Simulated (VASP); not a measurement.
# HfPbO3 in VASP: convergence with k mesh

Input of the first run (k mesh 2 × 2 × 2); the others differ in this setting and in those tied to it:

Contents of INCAR:

```
SYSTEM = HfPbO3
PREC = Accurate
ENCUT = 900
EDIFF = 1E-6
ISMEAR = 0
SIGMA = 0.02
LREAL = .False.
LASPH = .True.
NELM = 80
ALGO = Normal
ISIF = 2
LWAVE = .False.
LCHARG = .False.
METAGGA = R2SCAN
LMIXTAU = .True.
```

Contents of KPOINTS:

```
regular mesh
0
Gamma
  2 2 2
  0 0 0
```

POSCAR

```
HfPbO3
1.0
    4.1554810000      0.0000000000      0.0000000000
    0.0000000000      4.1554810000      0.0000000000
    0.0000000000      0.0000000000      4.1554810000
Pb Hf O
1 1 3
Direct
    0.0000000000      0.0000000000      0.0000000000
    0.5000000000      0.5000000000      0.5000000000
    0.5000000000      0.5000000000      0.0000000000
    0.5000000000      0.0000000000      0.5000000000
    0.0000000000      0.5000000000      0.5000000000
```

Potentials or basis: VASP PAW PBE potentials, release 64 (Pb_d, Hf_pv, O_h).

Command:

```console
$ cat potpaw_PBE.64/Pb_d/POTCAR potpaw_PBE.64/Hf_pv/POTCAR potpaw_PBE.64/O_h/POTCAR > POTCAR
$ mpirun -np 1 vasp_std > vasp.out
```

The cell comes from a database or a generator and needn't be the stable form of this composition.

Hardware: 1 thread of Intel(R) Xeon(R) Platinum 8259CL CPU @ 2.50GHz (Skylake/Cascade Lake) (shared host).

The values tried are 2 × 2 × 2, 3 × 3 × 3, 4 × 4 × 4, 5 × 5 × 5, 6 × 6 × 6, 7 × 7 × 7, 9 × 9 × 9, 11 × 11 × 11, loosest first. From which on does the pressure stay within 0.1 GPa of the tightest run that finished?

From 4 × 4 × 4 on.

```
      k mesh  energy less the tightest run, at zero smearing (meV/atom)  pressure (GPa)  gap on the mesh (eV)  SCF cycles  CPU time (s)  peak memory (GiB)
   2 × 2 × 2                                                     130.39           -2.86                 2.800          21           100               0.29
   3 × 3 × 3                                                       9.72           -4.85                 4.118          22           100               0.29
   4 × 4 × 4                                                       2.21           -4.90                 2.877          22           200               0.31
   5 × 5 × 5                                                       0.20           -4.96                 3.393          22           200               0.31
   6 × 6 × 6                                                       0.08           -4.96                 2.880          22           350               0.34
   7 × 7 × 7                                                       0.02           -4.96                 3.164          22           350               0.34
   9 × 9 × 9                                                       0.00           -4.95                 3.055          22           590               0.39
11 × 11 × 11                                      timed out after 960 s               -                     -           -             -                  -
```

Against the tightest run, the energy stays within 1 meV/atom from 5 × 5 × 5 on. Not settled before the last step: the gap on the mesh (to 0.01 eV). Meshes of other sizes hit other points, so gaps and Fermi surfaces needn't settle smoothly. The tightest run that finished is the yardstick and may itself not be fully converged.

Caveat, for the tightest run too: the cutoff is under 1.25 times the usual one of these potentials, so pressure, stress and relaxed cells hold a basis-set (Pulay) error; the PAW data sets were made with another functional, which shifts forces and pressure a little; spin-orbit coupling is left out, which as a rule narrows the gap of such compounds by several tenths of an eV; an odd mesh through Γ misses points on the zone boundary, where band edges often lie.
